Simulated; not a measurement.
CaC$_{2}$: what symmetry allows forces and stress to be

```xyz
3
Lattice="-1.7862 1.8911 2.8797 2.0370 -1.8911 3.0312 1.7862 1.8911 -2.8797" Properties=species:S:1:pos:R:3 pbc="T T T"
Ca   -0.0151    0.0000    0.0268
C     0.1463    0.0000    3.5372
C     0.1197    0.0000    2.3469
```

Computed with an electronic-structure code, DFT PBE, scalar-relativistic, plane waves, PAW.

Settings: cutoff 420 eV, Γ-centred mesh 10×10×10 on the computed 3-atom cell, Gaussian smearing of 0.02 eV; no spin polarisation.

This distorted cell has space group Cm, with 2 operations.

Q: Without a calculation: in which directions can each atom feel a force?

A: A force must be left unchanged by every operation that keeps its atom in place, so it lies in the space that those operations leave fixed. Atoms that the group maps onto each other feel forces of one size.
```csv
atom,site symmetry,operations at the site,equivalent to atom,allowed force (Cartesian)
Ca1,m,2,1,"in the plane normal to (0.00, 1.00, 0.00)"
C2,m,2,2,"in the plane normal to (0.00, 1.00, 0.00)"
C3,m,2,3,"in the plane normal to (0.00, 1.00, 0.00)"
```

That leaves 6 independent force components of 9, tied by 2 conditions that the forces sum to zero, so 4 remain. A relaxation in this cell that keeps the symmetry moves the atoms in these directions alone.

Q: And the stress tensor?

A: It must be invariant under the point group, which leaves 4 independent components: yz, xy vanish.

Q: Do the computed values obey this?

A: Yes. Forces (eV/Å):
```
Ca1  0.026  0.000 -0.497
C2   0.362  0.000  5.666
C3  -0.388  0.000 -5.169
```

Stress (GPa, compression positive, xx yy zz yz xz xy): 3.91 4.86 50.30 0.00 0.18 0.00. The program imposes the same operations on density, forces and stress, so this confirms the analysis and is no independent test of the calculation.

Cost: the PBE single point behind this (3 atoms in its input) took 8.9 s of wall time on one thread (processor not recorded). The program was a development build.
